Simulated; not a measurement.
Crystal: YC2.

```
CELL_PARAMETERS angstrom
-1.83855 1.83855 3.09410
1.83855 -1.83855 3.09410
1.83855 1.83855 -3.09410
ATOMIC_POSITIONS crystal
Y 0.00000 0.00000 0.00000
C 0.60490 0.60490 0.00000
C 0.39510 0.39510 0.00000
```

Base run:

| Quantity | Value |
| --- | --- |
| Program | unnamed code |
| Functional | r2SCAN |
| Potentials or basis | built-in PAW |
| Cutoff | 500 eV |
| Density cutoff | 2000 eV |
| k mesh | 10 × 10 × 10 |
| Occupations | fermi-dirac, width 0.05 eV |
| Spin | no spin polarisation |
| Hubbard terms | Y d U = 1 eV |

Its results: band gap on the k mesh none (metal or under the smearing width); pressure 0.5 GPa; largest force 0.280 eV/Å.

**Question.** After a change of settings the same cell gave: band gap on the k mesh none (metal or under the smearing width); pressure -2.5 GPa; largest force 0.211 eV/Å. Which change was it?
A. functional from r2SCAN to PBEsol; cutoff from 500 eV to 420 eV; density cutoff from 2000 eV to 1680 eV; hubbard terms from Y d U = 1 eV to Y d U = 6 eV
B. hubbard terms from Y d U = 1 eV to none; hubbard projectors from ortho-atomic (the default) to none
C. functional from r2SCAN to PBEsol; cutoff from 500 eV to 420 eV; density cutoff from 2000 eV to 1680 eV
D. hubbard terms from Y d U = 1 eV to Y d U = 4 eV

**Answer.** C.

Caveats: U without spin polarisation on a metal has little footing; the PAW data sets come from PBE, with cores solved anew for the run's functional, which leaves a small shift of forces and pressure; the U is typed as a test and isn't derived for this compound; the density of states is complete only up to the lowest level of the last band computed (some runs).

Not every run made on this cell is shown here.

Run times: 16 timed runs behind this (inputs of 3 atoms) took 6.4 to 38 s of wall time each (median 7.1 s), on 2 threads of Arm Neoverse V2. Among them: r2SCAN band structure, 7.1 s; r2SCAN+U band structure (7 runs), 7.1 to 8.7 s each; r2SCAN band structure with spin-orbit coupling, 38 s. Launch command: `dft run input.yaml --threads 2 --pin off --max-ram 5632MiB --backend cpu --events-out ev --progress --plain --runs-dir out`. This isn't a like-for-like benchmark. The hosts were shared, so the times are rough. The program was a development build.
